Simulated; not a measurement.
FeO: single point with PBE

The system is FeO.

```xyz
2
Lattice="-1.6021 1.6021 2.0834 1.6021 -1.6021 2.0834 1.6021 1.6021 -2.0834" Properties=species:S:1:pos:R:3 pbc="T T T"
Fe    0.0000    0.0000    0.0000
O     0.0000    0.0000    2.0834
```

The cell comes from a database or a generator and needn't be the stable form of this composition.

```
Program             : unnamed code
Task                : single point
Functional          : PBE
Potentials or basis : built-in PAW
Cutoff              : 420 eV (not typed: the program's choice for these potentials)
k mesh              : 12 × 12 × 12
Occupations         : fermi-dirac, width 0.05 eV
Spin                : no spin polarisation
```

The pressure is -29.8 GPa and the band gap on the k mesh is none (metal or under the smearing width).

Stress tensor (GPa, compression positive):
```
-29.09   0.00   0.00
  0.00 -29.09   0.00
  0.00   0.00 -31.13
```

Levels at points of the mesh, in eV from the Fermi level:
| k point | band 7 | band 8 | band 9 | band 10 | band 11 | band 12 | band 13 | band 14 | band 15 |
| --- | --- | --- | --- | --- | --- | --- | --- | --- | --- |
| (0.00, 0.00, 0.00) | -3.35 | -3.35 | -1.29 | -1.29 | -0.93 | -0.85 | -0.74 | 0.93 | 15.91 |
| (0.00, 0.00, -0.50) | -4.60 | -4.10 | -2.20 | -0.39 | 0.01 | 0.03 | 0.05 | 6.18 | 8.55 |
| (0.00, -0.50, 0.00) | -5.32 | -5.11 | -0.29 | -0.22 | -0.03 | 1.34 | 1.79 | 4.75 | 8.76 |
| (-0.50, -0.50, -0.50) | -4.58 | -4.58 | -2.12 | -0.16 | -0.03 | -0.03 | 0.02 | 6.33 | 9.57 |

Run time: 1.2 s on 2 threads of Arm Neoverse V2, with other jobs on the host, peak memory 0.33 GiB.

Caveat: the pressure on the cell as given is tens of GPa; the pressure holds a Pulay correction of +0.6 GPa for the finite cutoff; the run has no spin polarisation; semilocal functionals often make such compounds metallic where correlation or magnetic order opens a gap, which also shifts bond lengths. With open d or f shells a metallic result of PBE can be an artefact of self-interaction; +U or a hybrid may open a gap.
